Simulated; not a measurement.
**TiPd: the effect of functional**

Crystal: TiPd.

```
Pd Ti
1.0
     2.81471    0.00000    0.00000
     0.00000    2.81471    0.00000
     0.00000    0.00000    3.86576
Pd Ti
1 1
Direct
  0.50000 0.50000 0.50000
  0.00000 0.00000 0.00000
```

The cell comes from a database or a generator and needn't be the stable form of this composition.

Alike in all runs:

```yaml
Program: an electronic-structure code
Task: projected density of states
Potentials_or_basis: built-in PAW
k_mesh: 5 × 5 × 4
Occupations: fermi-dirac, width 0.05 eV
Spin: no spin polarisation
```

| functional | cutoff | pressure (GPa) |
| --- | --- | --- |
| LDA | 420 eV (not typed: the program's choice for these potentials) | ? |
| PBEsol | 420 eV (not typed: the program's choice for these potentials) | -4.2 |
| r2SCAN | 500 eV (not typed: the program's choice for these potentials) | -0.3 |
| HSE06 | 420 eV (not typed: the program's choice for these potentials) | -1.0 |
| PBE0 | 420 eV (not typed: the program's choice for these potentials) | -1.5 |
| r2SCAN0 | 500 eV (not typed: the program's choice for these potentials) | -3.4 |

Question: What does the run with functional LDA give?

Answer: Pressure -9.3 GPa.

Caveats: all runs use coarse meshes; the PAW data sets come from PBE, with cores solved anew for the run's functional, which leaves a small shift of forces and pressure; the thresholds are loose for stress (some runs).

Timing: 6 timed runs behind this (inputs of 2 atoms) needed 1.1 to 21 s of wall time each (median 7.3 s), on 2 threads of Arm Neoverse V1. Launch command: `dft run input.yaml --threads 2 --pin off --max-ram 5632MiB --backend cpu --events-out ev --progress --plain --runs-dir out`. The hosts were shared, so the times are rough. The program was a development build.
